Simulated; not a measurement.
Relaxing LiP

Computed with DFT PBE, scalar-relativistic, plane waves, PAW. Cutoff 420 eV, Γ-centred k mesh, Gaussian smearing, no spin polarisation in the final step.

This is the end of a relaxation of cell and atoms.

```
Li P
1.0
     5.59231    0.00000    0.00000
     0.00000    4.96135    0.00000
    -4.84157    0.00000    9.04018
Li P
8 8
Cartesian
  -0.3792 1.9272 2.9728
  3.5507 4.4079 1.5473
  1.1299 3.0341 6.0674
  -2.7999 0.5535 7.4929
  1.1183 3.2675 0.2767
  2.0532 0.7869 4.2434
  -0.3676 1.6938 8.7635
  -1.3025 4.1745 4.7968
  0.3486 4.4444 2.6493
  2.8229 1.9637 1.8708
  0.4021 0.5170 6.3909
  -2.0722 2.9976 7.1694
  1.1544 0.7754 1.0052
  2.0172 3.2561 3.5149
  -0.4036 4.1859 8.0350
  -1.2664 1.7053 5.5253
```

The zero of energy is the elements' standard structures at the same level; no fitted shifts are applied.

(1) What space group does it have?

(2) How far does it lie from the elements in energy?

(3) Is it a metal?

Answers

(1) P2_1/c (No. 14). Conventional cell: a = 5.592 Å, b = 4.961 Å, c = 10.255 Å, β = 118.2°. Around Li on Wyckoff site e (4 atoms of the primitive cell) lie 6 P at 2.57–2.79 Å and 2 Li at 2.97–3.04 Å (next Li at 3.31 Å); around Li on Wyckoff site e (4 atoms of the primitive cell) lie 6 P at 2.57–2.77 Å, 1 Li at 2.79 Å and 2 Li at 2.97–3.04 Å (next Li at 3.34 Å); P on Wyckoff site e (4 atoms of the primitive cell) has 2 P at 2.22–2.24 Å and 6 Li at 2.57–2.76 Å; around P on Wyckoff site e (4 atoms of the primitive cell) lie 2 P at 2.22–2.24 Å and 6 Li at 2.57–2.79 Å.

(2) -0.551 eV/atom.

(3) No, the gap on the 6×6×4 mesh is 0.85 eV.

The final run used a 6×6×4 mesh on its 16-atom cell and 0.02 eV smearing.

Cost: 2 runs of about 3.6 core-minutes in all, on AMD EPYC 7B13 (Zen 3) (shared hosts).